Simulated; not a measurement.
# Will it converge? Cu

The cell (1 atom) is Cu as an experimental structure (space group Fm-3m). Source: COD entry 4313211, which need not be the ambient phase.

```
CELL_PARAMETERS angstrom
0.00000 1.79665 1.79665
1.79665 0.00000 1.79665
1.79665 1.79665 0.00000
ATOMIC_POSITIONS crystal
Cu 0.00000 0.00000 0.00000
```

Atoms are numbered from 1 in the order listed.

The calculation used a development build ahead of 0.2.0, DFT, PBE, PAW, plane waves, scalar-relativistic.

```
Plane-wave cutoff : 420 eV
k-point mesh      : 14×14×14 (Γ-centred)
Occupations       : Fermi–Dirac smearing, 0.1 eV
Valence electrons : 19
Spin              : off
```

The starting density is a sum of atomic densities corrected by a trained network, so it is already close to self-consistency.

Default run: converged in 6 iterations, with no gap on the k-mesh. The search for lower states is off, and runs that name a mixer don't switch to direct minimisation.

(1) Outcome with linear mixing, β 0.9, no preconditioner (limit 70 iterations)?

(2) What happens with tetrahedron occupations (limit 70 iterations)?

(3) Change to Anderson, β 0.8, history 2, no preconditioner (limit 70 iterations). Does it converge, and to what?

(4) Outcome with Broyden, β 1.0, history 3, no preconditioner (limit 70 iterations)?

(5) Rank these settings by the iterations they needed, fewest first.
A. Broyden, β 1.0, history 3, no preconditioner
B. direct minimisation
C. MSR1 mixing, preconditioner LDOS

Answers

(1) Not converged after 70 iterations. The run falls into a cycle of 2 steps and the residual stays around 1e+03 eV: the energy estimate swings by 430 eV, as each step overshoots and the next one undoes it.

(2) Converged in 5 iterations: free energy shifted by +3.8 meV/atom, zero-width estimate shifted by -1.3 meV/atom, pressure 4.5 GPa against 4.7.

(3) Converged in 5 iterations: the same free energy.

(4) Converged in 5 iterations: the same free energy.

(5) B (4), A (5), C (6).

Cost: 7 timed runs behind this (1 unconverged or failed) lasted 0.51 to 11 s of wall time each (median 0.58 s), on 2 threads of Arm Neoverse V2. Launch command: `dft run input.yaml --threads 2 --pin off --max-ram 5120MiB --backend cpu --events-out ev --progress --plain --runs-dir out`. The hosts were shared, so the times are rough.
